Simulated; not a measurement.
Crystal: Fe.

```
Fe
1.0
     0.00000    1.94174    1.96511
     1.49844    0.00000    1.96511
     1.49844    1.94174    0.00000
Fe
1
Direct
  0.00000 0.00000 0.00000
```

Base run:

| Item | Value |
| --- | --- |
| Program | unnamed code |
| Functional | PBEsol |
| Potentials or basis | built-in PAW |
| Cutoff | 420 eV (not typed: the program's choice for these potentials) |
| k mesh | 11 × 11 × 11 |
| Occupations | fermi-dirac, width 0.05 eV |
| Spin | collinear spin, ferromagnetic start |
| Starting moments | [4.5] μB |
| Fixed moment | 4.5 μB |

Its results: pressure 95.9 GPa; site moments Fe +3.99 μB.

Q: The run is repeated on the same cell with these changes: fixed moment from 4.5 μB to 1.5 μB; moments at the start from [4.5] to [1.5]. What comes out?

A: Pressure -20.1 GPa; site moments Fe +1.55 μB.

Caveats: the total moment is fixed, so each spin has its own Fermi level; the PAW data sets come from PBE, with cores solved anew for the run's functional, which leaves a small shift of forces and pressure; the thresholds are loose for stress; the pressure on the cell as given is tens of GPa (some runs).

Of two timed runs behind this (PBEsol single point), the shorter took 3.1 s of wall time and the longer 5.2 s, on 2 threads of AMD EPYC 7R43 (Zen 3). Launch command: `dft run input.yaml --threads 2 --pin off --max-ram 5632MiB --backend cpu --events-out ev --progress --plain --runs-dir out`. The hosts were shared, so the times are rough. The program was a development build.
